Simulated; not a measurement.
**AlP: holes, doping and thermopower**

Plane-wave DFT, PBE, scalar-relativistic PAW potentials, cutoff 420 eV, no spin-orbit coupling; no spin polarisation. AlP in space group P6_3mc, the wurtzite form, not the usual zinc blende. Boltzmann transport at 300 K in rigid bands with one relaxation time, bands interpolated from the k mesh 12×12×4; values are means over x, y, z.

| holes (cm⁻³) | size of S (μV/K) | σ/τ (Ω⁻¹ m⁻¹ s⁻¹) |
| --- | --- | --- |
| 10^18 | 554.0 | 2.82e+16 |
| 10^19 | ? | 2.82e+17 |
| 10^20 | 172.2 | 2.8e+18 |
| 10^21 | 58.3 | 2.77e+19 |

Task: Take the lowest doping as non-degenerate: get the effective density of states and the masses, and predict the missing S.

Result: For parabolic bands and one τ, |S| = (k_B/e)(5/2 − η) with k_B/e = 86.17 μV/K and n = N e^η. The first row gives η = -3.93, N = 5.09×10¹⁹ cm⁻³ and, from N = 2.509×10¹⁹ cm⁻³ × m_d^(3/2), a density-of-states mass of 1.60 mₑ (all valleys and bands together). σ/τ = ne²/m_c gives a conductivity mass of 1.00 mₑ; m_d is 1.6 times m_c, the sign of several valleys, several bands or anisotropy. A decade of doping costs (k_B/e) ln 10 = 198.4 μV/K, which predicts 356 μV/K; the run gave 357.0. There η is about -1.6, where Fermi statistics begin to count, but their first corrections to η and to the mean carrier energy nearly cancel, so the rule still holds. At 10^21 cm⁻³ the rule would give -41 μV/K against 58.3: the gas is degenerate there. Scattering that depends on energy changes the 5/2, and whether such doping can be reached wasn't computed.

Cost: about 3.5 core-minutes for the runs cited, on Arm Neoverse V1 (shared hosts).